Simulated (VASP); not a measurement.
Crystal: BaO2.

```
CELL_PARAMETERS angstrom
-1.91901 1.91901 3.44910
1.91901 -1.91901 3.44910
1.91901 1.91901 -3.44910
ATOMIC_POSITIONS crystal
Ba 0.00000 0.00000 0.00000
O 0.39166 0.39166 0.00000
O 0.60834 0.60834 0.00000
```

The cell is a database's computed one.

| Quantity | Value |
| --- | --- |
| Program | VASP 6.6.1 |
| Task | relaxation of cell and atoms |
| Functional | PBEsol |
| Potentials or basis | VASP PAW PBE potentials, release 64 (Ba_sv, O) |
| Cutoff | 600 eV |
| k mesh | 10 × 10 × 10 |
| Occupations | gaussian, width 0.02 eV |
| Spin | no spin polarisation |

At the start: pressure -2.4 GPa; volume 16.94 Å³/atom.

**Question.** Where does the relaxation end?

**Answer.** Over 13 steps the energy falls by 3.8 meV/atom and the volume is 16.42 Å³/atom (-3.0 %); space group I4/mmm (No. 139, to 0.05 Å).

Step by step:
| step | energy change (eV) | largest force (eV/Å) | pressure (GPa) | volume (Å³) |
| --- | --- | --- | --- | --- |
| 1 | 0.0000 | 0.2200 | -2.43 | 50.81 |
| 2 | 0.0007 | 0.7962 | 1.55 | 48.94 |
| 3 | -0.0087 | 0.2540 | -0.56 | 49.87 |
| 4 | -0.0108 | 0.0923 | 0.26 | 49.08 |
| 5 | -0.0114 | 0.0133 | -0.01 | 49.32 |
| 6 | -0.0114 | 0.0080 | -0.01 | 49.31 |
| 7 | -0.0115 | 0.0130 | 0.06 | 49.28 |
| 8 | -0.0115 | 0.0183 | 0.11 | 49.25 |
| 9 | -0.0115 | 0.0357 | -0.06 | 49.31 |
| 10 | -0.0115 | 0.0064 | 0.03 | 49.28 |
| 11 | -0.0115 | 0.0051 | 0.03 | 49.28 |
| 12 | -0.0115 | 0.0063 | 0.07 | 49.26 |
| 13 | -0.0115 | 0.0042 | 0.03 | 49.27 |

Final structure:
```xyz
3
Lattice="-1.9014 1.9014 3.4072 1.9014 -1.9014 3.4072 1.9014 1.9014 -3.4072" Properties=species:S:1:pos:R:3 pbc="T T T"
Ba    0.0000    0.0000    0.0000
O     0.0000    0.0000    2.6664
O     0.0000    0.0000    4.1480
```

Caveat: the PAW data sets were made with another functional, which shifts forces and pressure a little.

Cost: the PBEsol cell relaxation behind this (3 atoms in its input) needed 3.6 min on one MPI rank of Intel Xeon 6975P-C (Granite Rapids). The command was `mpirun -np 1 vasp_std > vasp.out`. The host was shared, so the time is rough.
